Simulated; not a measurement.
YZn under strains and displacements

Method: DFT PBE, scalar-relativistic, plane waves, PAW.

Plane waves to 420 eV, a k mesh through Γ of 12×12×12 on the computed 2-atom cell and Gaussian smearing (0.10 eV); no spin polarisation.

Reference cell:

```
Y Zn
1.0
     0.00000    2.96299    2.96299
     2.96299    0.00000    2.96299
     2.96299    2.96299    0.00000
Y Zn
1 1
Direct
  0.00000 0.00000 0.00000
  0.50000 0.50000 0.50000
```

Each variant moves atoms of this cell by the vectors given, if any (Å), and then applies a symmetric strain (tensor components, Cartesian axes). The reference cell isn't relaxed at this level. Energies are per atom at zero smearing, counted from the lowest variant. Pressure is positive in compression.

1. strain (xx yy zz yz xz xy, %) -2.39 -2.39 -2.39 -6.00 6.00 -6.00; moves: Y1 (-0.144, 0.144, -0.144); Zn2 (0.144, -0.144, 0.144)
2. strain (xx yy zz yz xz xy, %) -1.31 -1.31 -1.31 0.00 0.00 0.00
3. strain (xx yy zz yz xz xy, %) -4.03 -1.98 -0.09 0.00 0.00 -0.41; moves: Y1 (0.000, 0.000, 0.150); Zn2 (0.000, 0.000, -0.150)
4. strain (xx yy zz yz xz xy, %) -3.36 -3.36 -3.36 0.00 0.00 0.00
5. strain (xx yy zz yz xz xy, %) -0.32 -0.32 -0.32 0.00 0.00 0.00

```tsv
variant	ΔE (meV/atom)	P (GPa)	largest force (eV/Å)	gap on mesh (eV)	space group
1	385.1	10.57	2.79	0	R3m
2	5.6	2.06	0.00	0	Fm-3m
3	?	?	?	?	?
4	44.5	6.38	0.00	0	Fm-3m
5	0.0	0.33	0.00	0	Fm-3m
```

Task: Give the withheld rows.

Result:
| variant | ΔE (meV/atom) | P (GPa) | largest force (eV/Å) | gap on mesh (eV) | space group |
| --- | --- | --- | --- | --- | --- |
| 3 | 92.4 | 4.62 | 1.02 | 0 | C2 |

Timing: 5 timed runs behind this (PBE single point; inputs of 2 atoms) took 6.4 to 59 s of wall time each (median 8.5 s), on one thread (processor not recorded). Launch command: `dft run input.yaml --threads 1 --pin off --max-ram 1331MiB --backend cpu --events-out ev --progress --plain --runs-dir out`. The program was a development build.
